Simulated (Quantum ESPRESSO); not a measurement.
**CuPd (Skaergaardite) under changes of volume**

One of the cells (13.339 Å³/atom); the others are scaled copies at fixed shape and fractional positions:

```
Pd Cu
1.0
     2.98800    0.00000    0.00000
     0.00000    2.98800    0.00000
     0.00000    0.00000    2.98800
Pd Cu
1 1
Direct
  0.50000 0.50000 0.50000
  0.00000 0.00000 0.00000
```

| Item | Value |
| --- | --- |
| Program | Quantum ESPRESSO 7.5 |
| Functional | PBEsol |
| Potentials or basis | GBRV 1.5 PBEsol |
| Cutoff | 762 eV |
| Density cutoff | 6095 eV |
| k mesh | 9 × 9 × 9 |
| Occupations | fermi-dirac, width 0.05 eV |
| Spin | no spin polarisation |

```csv
volume (Å³/atom),energy over the lowest point (meV/atom),pressure (GPa)
12.538,11.76,7.7
12.805,2.35,3.2
13.072,0.00,-0.8
13.339,3.89,-4.3
13.605,?,?
13.872,27.45,-10.1
14.139,45.82,-12.4
```

Task: What does the run at 13.605 Å³/atom give?

Result: Energy over the lowest point 13.27 meV/atom; pressure -7.4 GPa.

Worked out: A Birch-Murnaghan fit of order 3 (a polynomial in V^(-2/3)) to the other rows has its minimum at 13.03 Å³/atom with B0 = V·E''(V) = 186 GPa and B' = 5.3. It gives 13.25 meV/atom at 13.605 Å³/atom, against the run's 13.27, and -dE/dV = -7.1 GPa, against -7.4.

Energies are extrapolated to zero smearing.

Cost: 7 timed runs behind this (PBEsol single point; inputs of 2 atoms) needed 12 to 14 s of wall time each (median 12 s), on 2 MPI ranks of Arm Neoverse V2. Launch command: `OMP_NUM_THREADS=1 mpirun -n 2 pw.x -nk 2 -in pw.in > pw.out`. The hosts were shared, so the times are rough.
